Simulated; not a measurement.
# LaMgNi4 (F-43m): other levels of theory at one geometry

An exercise on one series of results from a longer session: the logs are not shown, and one member is left open.

Method: DFT at several levels, plane waves, PAW.

3 further runs of the same task are left out: 3 that didn't finish. Runs told in other sessions of the task aren't counted.

**Starting point**

It takes space group F-43m (No. 216, cubic). Conventional cell: a = 7.146 Å, b = 7.146 Å, c = 7.146 Å, α = 90.00°, β = 90.00°, γ = 90.00°. Around La (site symmetry -43m) lie 12 Ni at 2.97 Å and 4 Mg at 3.09 Å. Mg (site symmetry -43m) is surrounded by 12 Ni at 2.96 Å and 4 La at 3.09 Å. Around Ni (site symmetry 3m) lie 6 Ni at 2.49 to 2.56 Å and 3 Mg at 2.96 Å and 3 La at 2.97 Å.

As a file:

```
CELL_PARAMETERS angstrom
0.00000 3.57296 3.57296
3.57296 0.00000 3.57296
3.57296 3.57296 0.00000
ATOMIC_POSITIONS crystal
La 0.00000 0.00000 0.00000
Mg 0.75000 0.75000 0.75000
Ni 0.37673 0.86980 0.37673
Ni 0.37673 0.37673 0.37673
Ni 0.37673 0.37673 0.86980
Ni 0.86980 0.37673 0.37673
```

An earlier run at PBE left this cell at 15.204 Å³/atom and 0.00 GPa (8×8×8 mesh), metallic, spin moments in the atoms' spheres Ni 0.12 μB.

Levels to run: PBE+SOC, moments along [001]; r²SCAN; PBEsol; LDA. Hardware: 4 threads of Arm Neoverse N1, shared host.

The first run:

input.yaml

```yaml
crystal:
  lattice:
    - [0.0, 3.5729642781, 3.5729642781]
    - [3.5729642781, 0.0, 3.5729642781]
    - [3.5729642781, 3.5729642781, 0.0]
  atoms:
    - { symbol: La, position: [0.0, 0.0, 0.0] }
    - { symbol: Mg, position: [0.75, 0.75, 0.75] }
    - { symbol: Ni, position: [0.3767317196, 0.8698048412, 0.3767317196], spin: 0.8, spin_axis: [0.0, 0.0, 1.0] }
    - { symbol: Ni, position: [0.3767317196, 0.3767317196, 0.3767317196], spin: 0.8, spin_axis: [0.0, 0.0, 1.0] }
    - { symbol: Ni, position: [0.3767317196, 0.3767317196, 0.8698048412], spin: 0.8, spin_axis: [0.0, 0.0, 1.0] }
    - { symbol: Ni, position: [0.8698048412, 0.3767317196, 0.3767317196], spin: 0.8, spin_axis: [0.0, 0.0, 1.0] }
basis:
  ecutwfc: 420
  ecutrho_ratio: 4
kpoints:
  mp_grid: { grid: [8, 8, 8] }
hamiltonian:
  xc: pbe
scf:
  occupations: { method: gaussian, width: 0.05 }
output:
  forces: true
  stress: true
  eigenvalues: true
  populations: true
  hubbard: { sites: [{ species: La, l: f }] }
  dos: { projected: true, de: 0.02 }
  write_density: true
  write_potential: true
  elf: true
  volumetric_format: npy
magnetization:
  noncollinear: true
  spin_orbit: true
```

Started as:

```bash
> dft run input.yaml --threads 4 --pin off --max-ram 7168MiB --backend cpu --events-out ev --progress --plain --runs-dir out
```

Steps of the session up to this table: PBE+SOC, moments along [001]; r²SCAN; PBEsol; LDA.

One table of the session follows, with a row left open; its other results are not shown here.

```
                       level  pressure (GPa)  largest spin moment (μB)
                         PBE             0.0                      0.12
                         LDA            -9.7                      0.09
                      PBEsol            -5.6                      0.12
PBE+SOC, moments along [001]             0.0                      0.12
                      r²SCAN               ?                         ?
```

Q: Estimate the row for r²SCAN from the others.

The run gave: pressure (GPa): -3.1; largest spin moment (μB): 0.24. In the column «pressure (GPa)» it lies between PBEsol (-5.6) and PBE (0.0).

The pressure runs from -9.7 GPa (LDA) to 0.0 GPa (PBE); a negative pressure means that level wants a smaller cell, a positive one a larger cell. Total energies of different levels have different zeros and can't be compared.

Limits of these values: Warnings in the runs' records: stress scf threshold loose, stability check not made.

Cost: 5 timed runs behind this (inputs of 6 atoms) took 25 s to 5.9 min of wall time each (median 79 s), on 4 threads of Arm Neoverse N1. Of these: PBEsol single point, 25 s; LDA single point, 26 s; r2SCAN single point, 79 s; PBE single point with spin-orbit coupling, 5.9 min. The times give a sense of scale, and aren't a controlled comparison. The machines were shared, and the program was a development build.
